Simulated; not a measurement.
All numbers below come from an electronic-structure code, DFT PBE, scalar-relativistic, plane waves, PAW. Settings: cutoff 420 eV, Γ-centred meshes spaced at most about 0.3 Å⁻¹ (2π included), Gaussian smearing. No spin polarisation.

Temperature and zero-point effects are left out.

Two relaxed structures of MgO:

A.

```
CELL_PARAMETERS angstrom
3.31509 0.00000 0.00000
-1.65754 2.87095 0.00000
0.00000 0.00000 5.11813
ATOMIC_POSITIONS crystal
Mg 0.33333 0.66667 0.00618
Mg 0.66667 0.33333 0.50618
O 0.33333 0.66667 0.39842
O 0.66667 0.33333 0.89842
```

B.

```
CELL_PARAMETERS angstrom
3.52059 0.00000 0.00000
-1.76030 3.04892 0.00000
0.00000 0.00000 4.23812
ATOMIC_POSITIONS crystal
Mg 0.66667 0.33333 0.75000
Mg 0.33333 0.66667 0.25000
O 0.66667 0.33333 0.25000
O 0.33333 0.66667 0.75000
```

**Question.** Which would you expect to be lower, and how large is the difference?

**Answer.** B is lower, by 33 meV/atom. A has the wurtzite type, space group P6_3mc (No. 186), 12.2 Å³/atom and a gap of 3.41 eV on its mesh; B has space group P6_3/mmc (No. 194), 11.4 Å³/atom and a gap of 3.28 eV. Counting O atoms around Mg (those within 1.25 times the shortest such distance or 1.15 times the sum of covalent radii), A has Mg 4 and B has Mg 5. The denser one is the lower, and pressure would at first widen the difference. In A, Mg is surrounded by 4 O at 1.99–2.01 Å; O is surrounded by 4 Mg at 1.99–2.01 Å. In B, Mg has 5 O at 2.03–2.12 Å; O has 5 Mg at 2.03–2.12 Å. Origin: A, reached from a Materials Project cell, among other starts; B, reached from a Materials Project cell. Shaken at random and relaxed again, B came back. The lowest form computed isn't among them: it has the rock salt type, space group Fm-3m (No. 225), 9.6 Å³/atom, is reached from a Materials Project cell and lies 35 meV/atom below the best shown. Checks on B: no imaginary mode on a 2×2×2 q mesh.

Kohn–Sham gaps at this level usually fall short of measured ones. Some types were kept out of the candidates beforehand, so the set may lack a known form.

The ordering follows what is expected of a strongly ionic oxide. Going from A to B, each Mg gains a fifth O neighbour while the bonds lengthen only slightly, from 1.99–2.01 Å to 2.03–2.12 Å. The extra cation–anion attraction probably outweighs the cost of the longer contacts, since Mg²⁺, with its closed shell, has little directional bonding to favour a tetrahedral site. Rock salt, with six neighbours and the smallest volume, continues the trend and is the known ground state of MgO.

Structurally, B is the wurtzite arrangement with its buckled Mg–O layers flattened, which makes the axial contacts on either side of Mg equal and removes the polar axis. The absence of imaginary modes suggests that B is a local minimum rather than merely a saddle point between wurtzite structures of opposite polarity. Compression offers no route to B as the ground state, because rock salt is both denser and lower in energy. How easily either form would convert to rock salt depends on barriers that the energy differences don't reveal.
